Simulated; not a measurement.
A plane-wave DFT run (scalar-relativistic PAW potentials unless the input names others): input and command.

```yaml
crystal:
  lattice:
    - [3.812, 0.0, 0.0]
    - [-1.906, 3.3012888392, 0.0]
    - [0.0, 0.0, 18.68999]
  atoms:
    - { symbol: Zn, position: [0.0, 0.0, 0.0] }
    - { symbol: Zn, position: [0.0, 0.0, 0.5] }
    - { symbol: Zn, position: [0.3333333333, 0.6666666667, 0.16667] }
    - { symbol: Zn, position: [0.6666666667, 0.3333333333, 0.66667] }
    - { symbol: Zn, position: [0.6666666667, 0.3333333333, 0.33333] }
    - { symbol: Zn, position: [0.3333333333, 0.6666666667, 0.83333] }
    - { symbol: S, position: [0.0, 0.0, 0.125] }
    - { symbol: S, position: [0.0, 0.0, 0.625] }
    - { symbol: S, position: [0.3333333333, 0.6666666667, 0.29167] }
    - { symbol: S, position: [0.6666666667, 0.3333333333, 0.79167] }
    - { symbol: S, position: [0.6666666667, 0.3333333333, 0.45833] }
    - { symbol: S, position: [0.3333333333, 0.6666666667, 0.95833] }
basis:
  ecutwfc: 420
kpoints:
  mp_grid: { grid: [1, 1, 1] }
hamiltonian:
  xc: pbe
scf:
  occupations: { method: gaussian, width: 0.02 }
  max_iter: 50
output:
  forces: true
  eigenvalues: true
  stress: true
```

```bash
dft run input.yaml --threads 2 --pin off --max-ram 5120MiB --backend cpu --events-out ev --progress --plain --runs-dir out
```

Abridged log:
```
Pseudopotentials: kind: paw
Pseudopotential: Zn, paw, valence charge 12, recommended cutoff 420 eV (normal)
Pseudopotential: S, paw, valence charge 6, recommended cutoff 420 eV (normal)
Functional definition: PBE
Crystal: 12 atoms, lattice volume = 235.204 Å³
Basis set: ecut = 420 eV, 4611 PW (Γ), exchange–correlation on 54×54×250 points (8 copies of the dense FFT grid, shifted against one another)
Bands: 66, of which v1, the nominal top of the filled ones, is band 54 counted from 1 (53 counted from 0)
Symmetry: 12 space group operations
Space group: P63mc (ITA 186), of the structure as read, at distance tolerance 6.2e-5 Å
k-points: 1
Initial density: superposition of atomic densities (neutral atoms: chi_scale 0, normalization atom), corrected by the library's trained network
Initial wavefunctions: pseudopotential atomic-orbital guess
Functional: x = pbe(κ = 0.804, μ = 0.21951497), c = pbe(β = 0.06672455)
SCF iter   1: F=—  HF=-25302.103618 eV  |F-HF|=—  |Δ(HF+E_count)|=         —  Δρ=4.91e-2  dr2=6.39e0  ethr=1.77e-3  ⟨swp⟩=7.0  Hψ=288  notcnv=0  defer=3
SCF iter   2: F=—  HF=-25300.485050 eV  |F-HF|=—  |Δ(HF+E_count)|=    1.62e0  Δρ=2.53e-2  dr2=1.62e0  ethr=1.77e-3  ⟨swp⟩=2.0  Hψ=131  notcnv=0  defer=6
SCF iter   3: F=—  HF=-25300.231482 eV  |F-HF|=—  |Δ(HF+E_count)|=   2.54e-1  Δρ=6.05e-3  dr2=7.17e-2  ethr=1.50e-3  ⟨swp⟩=3.0  Hψ=119  notcnv=0  defer=2
automatic band count: iteration 3 solves 62 bands in place of 66: the levels show a gap, and the empty bands left out lie too high to hold charge; the band table lists the bands solved (type scf.n_extra_bands for more)
SCF iter   4: F=—  HF=-25300.287003 eV  |F-HF|=—  |Δ(HF+E_count)|=   5.55e-2  Δρ=5.29e-3  dr2=3.52e-2  ethr=6.64e-5  ⟨swp⟩=2.0  Hψ=132  notcnv=0  defer=2
SCF iter   5: F=—  HF=-25300.265471 eV  |F-HF|=—  |Δ(HF+E_count)|=   2.15e-2  Δρ=6.84e-4  dr2=1.59e-3  ethr=3.26e-5  ⟨swp⟩=3.0  Hψ=117  notcnv=0  defer=2
SCF iter   6: F=—  HF=-25300.266948 eV  |F-HF|=—  |Δ(HF+E_count)|=   1.48e-3  Δρ=1.63e-4  dr2=6.16e-5  ethr=1.47e-6  ⟨swp⟩=2.0  Hψ=120  notcnv=0  defer=2
SCF iter   7: F=—  HF=-25300.266887 eV  |F-HF|=—  |Δ(HF+E_count)|=   6.08e-5  Δρ=6.00e-5  dr2=6.90e-6  ethr=5.70e-8  ⟨swp⟩=2.0  Hψ=114  notcnv=0  defer=2
SCF iter   8: F=—  HF=-25300.266895 eV  |F-HF|=—  |Δ(HF+E_count)|=   7.81e-6  Δρ=5.56e-5  dr2=4.41e-6  ethr=6.39e-9  ⟨swp⟩=2.0  Hψ=114  notcnv=0  defer=2
SCF iter   9: F=—  HF=-25300.266893 eV  |F-HF|=—  |Δ(HF+E_count)|=   2.12e-6  Δρ=1.08e-5  dr2=3.61e-7  ethr=4.08e-9  ⟨swp⟩=2.0  Hψ=108  notcnv=0  defer=2
SCF iter  10: F=-25300.266893 eV  HF=-25300.266893 eV  |F-HF|=4.69e-8  |Δ(HF+E_count)|=   5.34e-7  Δρ=3.31e-6  dr2=4.27e-8  ethr=9.26e-11  ⟨swp⟩=16.0  Hψ=308  notcnv=0
SCF 1 converged in 10 iterations: F = -25300.266893 eV  dr2 = 4.27e-8
SCF converged after 10 iterations
Free energy (F): -25300.266893 eV
Harris-Foulkes:  -25300.266893 eV  (|F-HF|=4.69e-8)
Internal energy: -25300.266893 eV  (E = F + TS)
E sigma→0 (E₀):  -25300.266893 eV
Fermi energy:    7.613177 eV
--- Forces (eV/Å), atoms counted from 1 ---
  atom   1  Zn     0.00000000     0.00000000     2.01406840
  atom   2  Zn     0.00000000     0.00000000     2.01406840
  atom   3  Zn     0.00000000     0.00000000     2.03030086
  atom   4  Zn     0.00000000     0.00000000     2.03030086
  atom   5  Zn     0.00000000     0.00000000     2.01404481
  atom   6  Zn     0.00000000     0.00000000     2.01404481
  atom   7  S      0.00000000     0.00000000    -2.04644824
  atom   8  S      0.00000000     0.00000000    -2.04644824
  atom   9  S      0.00000000     0.00000000    -2.01729837
  atom  10  S      0.00000000     0.00000000    -2.01729837
  atom  11  S      0.00000000     0.00000000    -1.99486869
  atom  12  S      0.00000000     0.00000000    -1.99486869
--- Stress (GPa, compression-positive) ---
       37.242248       0.000000       0.000000
        0.000000      37.242248       0.000000
        0.000000       0.000000      14.088064
  P = ⅓ Tr σ = 29.5242 GPa (295.242 kbar)
```

Q: What is wrong with this input?

A: The fault is one k-point for a small cell (kpoints.mp_grid.grid: [12, 12, 2] → [1, 1, 1], the first being the value of the sound run). Setting it back cures it. The run converged all the same, with an energy at zero smearing 3.0 eV/atom above the reference's, pressure 29.52 GPa, largest force 2.046 eV/Å, gap on the mesh 1.74 eV, so convergence alone doesn't show that an input is right. A reference run from the same start on usual settings converged with pressure 2.12 GPa, largest force 0.030 eV/Å, gap on the mesh 2.16 eV.

Time: 3.5 s on 2 threads of Intel(R) Xeon(R) Processor @ 2.50GHz (Skylake/Cascade Lake) (shared host), peak memory 0.39 GiB.